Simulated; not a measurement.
**SiS2: straining the crystal, biaxial strain in the a-b plane**

The task here is to estimate one member of a computed series from the others.

Computed with an electronic-structure code (DFT PBEsol, scalar-relativistic, plane waves, PAW, unless a step's input says otherwise).

2 further runs of the same task are left out: 2 set aside as unsound or not needed.

**Starting point**

It takes space group I-42d (No. 122, tetragonal). Conventional cell: a = 5.500 Å, b = 5.500 Å, c = 8.608 Å, α = 90.00°, β = 90.00°, γ = 90.00°. Around Si (site symmetry -4) lie 4 S at 2.14 Å. Around S (site symmetry 2) lie 2 Si at 2.14 Å.

Structure file:

```cif
data_structure
_symmetry_space_group_name_H-M 'P 1'
_symmetry_Int_Tables_number 1
_cell_length_a 5.5001
_cell_length_b 5.5001
_cell_length_c 8.6084
_cell_angle_alpha 90.000
_cell_angle_beta 90.000
_cell_angle_gamma 90.000
_cell_volume 260.41
loop_
_atom_site_label
_atom_site_type_symbol
_atom_site_fract_x
_atom_site_fract_y
_atom_site_fract_z
_atom_site_occupancy
Si1 Si 0.00000 0.00000 0.00000 1
Si2 Si 0.00000 0.50000 0.25000 1
Si3 Si 0.50000 0.50000 0.50000 1
Si4 Si 0.50000 0.00000 0.75000 1
S1 S 0.22529 0.25000 0.12500 1
S2 S 0.75000 0.27471 0.37500 1
S3 S 0.77471 0.75000 0.12500 1
S4 S 0.25000 0.72529 0.37500 1
S5 S 0.72529 0.75000 0.62500 1
S6 S 0.25000 0.77471 0.87500 1
S7 S 0.27471 0.25000 0.62500 1
S8 S 0.75000 0.22529 0.87500 1
```

The unstrained cell was computed beforehand with the same settings: E(σ→0) = -9572.9557 eV for 12 atoms, gap 2.90 eV over the zone.

The first run:

input.yaml

```yaml
crystal:
  lattice:
    - [5.4175506504, 0.0, 0.0]
    - [0.0, 5.4175506504, 0.0]
    - [0.0, 0.0, 8.6858667004]
  atoms:
    - { symbol: Si, position: [0.0, 0.0, 0.0] }
    - { symbol: Si, position: [0.0, 0.5, 0.25] }
    - { symbol: Si, position: [0.5, 0.5, 0.5] }
    - { symbol: Si, position: [0.5, 0.0, 0.75] }
    - { symbol: S, position: [0.2252909787, 0.25, 0.125] }
    - { symbol: S, position: [0.75, 0.2747090213, 0.375] }
    - { symbol: S, position: [0.7747090213, 0.75, 0.125] }
    - { symbol: S, position: [0.25, 0.7252909787, 0.375] }
    - { symbol: S, position: [0.7252909787, 0.75, 0.625] }
    - { symbol: S, position: [0.25, 0.7747090213, 0.875] }
    - { symbol: S, position: [0.2747090213, 0.25, 0.625] }
    - { symbol: S, position: [0.75, 0.2252909787, 0.875] }
basis:
  ecutwfc: 420
kpoints:
  mp_grid: { grid: [4, 4, 4] }
hamiltonian:
  xc: pbesol
scf:
  occupations: { method: gaussian, width: 0.02 }
output:
  forces: true
  stress: true
  eigenvalues: true
relax:
  adjacent_minimum: "off"
  f_tol: 0.008
  max_steps: 40
  cell: { stress_tol: 0.015, fix: [a, b, gamma] }
```

Started as:

```sh
$ dft run input.yaml --threads 1 --pin off --max-ram 2560MiB --backend cpu --events-out ev --progress --plain --runs-dir out
```

Steps of the session up to this table: The cell strained by -1.5 %; The gap over the whole zone at -1.5 %; The cell strained by +1.5 %; Seeking the band edges at +1.5 %; Strain -3.0 %; The gap over the whole zone at -3.0 %; Strain +3.0 %; Seeking the band edges at +3.0 %; At -4.5 %; The gap over the whole zone at -4.5 %; The cell strained by +4.5 %; Seeking the band edges at +4.5 %.

One table of the session follows, with a row left open; its other results are not shown here.

It belongs to the step «Energy, stress and gap against strain». Lengths are those of the vectors of the cell that was run; stresses in GPa:

| strain (%) | ΔE (meV/atom) | a (Å) | b (Å) | c (Å) | gap (eV) |
| --- | --- | --- | --- | --- | --- |
| -4.5 | 5.9 | 5.253 | 5.253 | 9.052 | 2.61 |
| -3.0 | ? | ? | ? | ? | ? |
| -1.5 | 0.7 | 5.418 | 5.418 | 8.753 | 2.79 |
| +0.0 | 0.0 | 5.500 | 5.500 | 8.608 | 2.90 |
| +1.5 | 0.7 | 5.583 | 5.583 | 8.472 | 3.01 |
| +3.0 | 2.7 | 5.665 | 5.665 | 8.339 | 3.12 |
| +4.5 | 6.2 | 5.748 | 5.748 | 8.217 | 3.22 |

Estimate the missing values for strain (%) = -3.0.

Worked estimate for «ΔE (meV/atom)». A straight line through the neighbours (-4.5, 5.9) and (-1.5, 0.7) gives 5.9 + (0.7 − 5.9) × (-3.0 + 4.5) / (-1.5 + 4.5) = 3.3; a parabola fitted to 3 rows on both sides gives 2.7.

**Answer.** ΔE (meV/atom): 2.7; a (Å): 5.335; b (Å): 5.335; c (Å): 8.902; gap (eV): 2.69. In «ΔE (meV/atom)» the line misses by +0.6 and the parabola by 0.0.

ΔE is over the unstrained cell. Stress in GPa, positive in compression, on the Cartesian axes of the input. Gaps are Kohn-Sham gaps over the whole zone.

To keep in mind: The gap runs from 2.61 eV at -4.5 % through 2.90 to 3.22 eV at +4.5 %.

Timing: 14 of the runs behind this (inputs of 12 atoms) took 9 s to 1.9 min of wall time each (median 72 s), on one thread of Arm Neoverse V2 or Intel Xeon Platinum 8488C (Sapphire Rapids). Of these: PBEsol single point, 9 s; PBEsol cell relaxation (6 runs), 59 to 75 s each. Each time covers all that its run computed. The hosts were shared with other jobs. The program was a development build.
